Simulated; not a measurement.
PtS: the effect of functional

Crystal: PtS.

```
CELL_PARAMETERS angstrom
3.56300 0.00000 0.00000
0.00000 3.56300 0.00000
0.00000 0.00000 6.23625
ATOMIC_POSITIONS crystal
Pt 0.00000 0.50000 0.00000
Pt 0.50000 0.00000 0.50000
S 0.00000 0.00000 0.25000
S 0.00000 0.00000 0.75000
```

The cell comes from a database or a generator and needn't be the stable form of this composition.

The cell isn't the ideal one: volume scaled by 1.06.

Alike in all runs:

* Program: an electronic-structure code
* Task: single point
* Potentials or basis: all-electron LAPW, scalar-relativistic
* Cutoff: 268 eV (chosen from the basis error)
* Basis error allowed: 0.002 eV/atom
* k mesh: 8 × 8 × 5
* Occupations: fermi-dirac, width 0.05 eV
* Spin: no spin polarisation

```csv
functional,gap on the mesh (eV),pressure (GPa)
LDA,?,?
PBEsol,0.20,-10.2
r2SCAN,0.55,-7.7
```

Question: What does the run with functional LDA give?

Answer: gap on the mesh 0.16 eV; pressure -12.9 GPa.

Caveats: spin-orbit coupling is left out, which moves the levels of the heavy elements; an odd mesh through Γ misses points on the zone boundary, where band edges often lie.

Wall-clock times with 4 atoms in the input: PBEsol single point, 25 s; r2SCAN single point, 27 s; LDA single point, 28 s. They ran on 2 threads of Arm Neoverse V2. This isn't a like-for-like benchmark. The hosts were shared with other jobs. The program was a development build.
